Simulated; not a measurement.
Input and command of a calculation (plane waves; scalar-relativistic PAW potentials unless the input names others):

```yaml
crystal:
  lattice:
    - [5.936, 0.0, 0.0]
    - [0.0, 5.078, 0.0]
    - [0.0, 0.0, 7.205]
  atoms:
    - { symbol: Rb, position: [0.25, 0.5, 0.7073] }
    - { symbol: Rb, position: [0.75, 0.5, 0.2927] }
    - { symbol: Te, position: [0.25, 0.0, 0.2965] }
    - { symbol: Te, position: [0.75, 0.0, 0.7035] }
    - { symbol: Au, position: [0.0, 0.0, 0.0] }
    - { symbol: Au, position: [0.5, 0.0, 0.0] }
basis:
  ecutwfc: 420
kpoints:
  mp_grid: { grid: [6, 6, 4] }
hamiltonian:
  xc: pbe
scf:
  occupations: { method: fermi_dirac, width: 0.3 }
  n_extra_bands: 0
  max_iter: 75
output:
  forces: true
  eigenvalues: true
  stress: true
```

```bash
dft run input.yaml --threads 1 --pin off --max-ram 1331MiB --backend cpu --events-out ev --progress --plain --runs-dir out
```

**Question.** What is wrong with this input?

**Answer.** The program refuses it, because of too few bands (scf.n_extra_bands: not typed → 0). Also changed, but not at fault: scf.occupations: {"method": "gaussian", "width": 0.02} → {"method": "fermi_dirac", "width": 0.3}. With the sound run's settings it is accepted.

Abridged log:
```
Error: inconsistent input (scf.n_extra_bands, scf.occupations.method): n_bands = 44 leaves no empty band above the 44 bands per channel that the deck's 88 electrons occupy, and the occupations search for the Fermi level (a smearing at a finite width, or tetrahedra): a level found among occupied bands alone can fill a metal as an insulator; raise scf.n_extra_bands until at least 45 bands are solved (omitted, it auto-derives to 59) (see scf.n_extra_bands in the input reference)
```